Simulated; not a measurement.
Runs of the program on TlBr. The structure is cubic, space group Pm-3m (No. 221). The conventional cell has a = 3.980 Å, b = 3.980 Å, c = 3.980 Å, α = 90.00°, β = 90.00°, γ = 90.00°. Around Tl (site symmetry m-3m) lie 8 Br at 3.45 Å. Around Br (site symmetry m-3m) lie 8 Tl at 3.45 Å.

| task | level | potentials or basis | spin | cell | k mesh | cutoff (eV) | smearing | gap on the mesh (eV) | pressure (GPa) | relaxed volume (Å³/atom) |
| --- | --- | --- | --- | --- | --- | --- | --- | --- | --- | --- |
| band structure | PBE | all-electron LAPW, relativistic spinors | SOC, no magnetisation | as given | 5 × 5 × 5 | 136 | fermi-dirac 0.05 eV | - | 1.0 | - |
| relaxation of cell and atoms | LDA | all-electron LAPW, scalar-relativistic | off | relaxed | 7 × 7 × 7 | - | fermi-dirac 0.05 eV | 2.00 | 0.0 | (b) |
| band structure | PBE | all-electron LAPW, scalar-relativistic | off | as given | 7 × 7 × 7 | 136 | fermi-dirac 0.05 eV | - | 1.2 | - |
| relaxation of cell and atoms | RPBE | all-electron LAPW, scalar-relativistic | off | relaxed | 7 × 7 × 7 | - | fermi-dirac 0.05 eV | 2.65 | 0.0 | (a) |
| single point | PBE | all-electron LAPW, scalar-relativistic | off | as given | 7 × 7 × 7 | 136 | gaussian 0.03 eV | 2.29 | 1.2 | - |

Alike in all rows: basis error allowed 0.001 eV/atom.

**Question.** Estimate the missing entries.

**Answer.** (a) 36.99; (b) 28.32.

Caveats: spin-orbit coupling is left out, which as a rule narrows the gap of such compounds by several tenths of an eV (some runs); an odd mesh through Γ misses points on the zone boundary, where band edges often lie (some runs); the volume moved by -10 % from the deposited cell, more than functionals usually miss (some runs); spin-orbit coupling is left out, which moves the levels of the heavy elements (some runs); the volume moved by over 15 % (some runs); the volume moved by +17 % from the deposited cell, more than functionals usually miss (some runs).

A k mesh can miss the band edges, and rows without SOC leave out spin-orbit coupling on Br, Tl.

Wall time of the runs with 2 atoms in the input: PBE single point, 13 s; PBE band structure, 21 s; LDA cell relaxation, 39 s; RPBE cell relaxation, 43 s; PBE band structure with spin-orbit coupling, 89 s. They ran on one thread of Intel Xeon at 2.5 GHz (Skylake/Cascade Lake). Launch command: `dft run input.yaml --threads 1 --pin off --max-ram 3072MiB --backend cpu --events-out ev --progress --plain --runs-dir out`. This isn't a like-for-like benchmark. The hosts were shared, so the times are rough. The program was a development build.
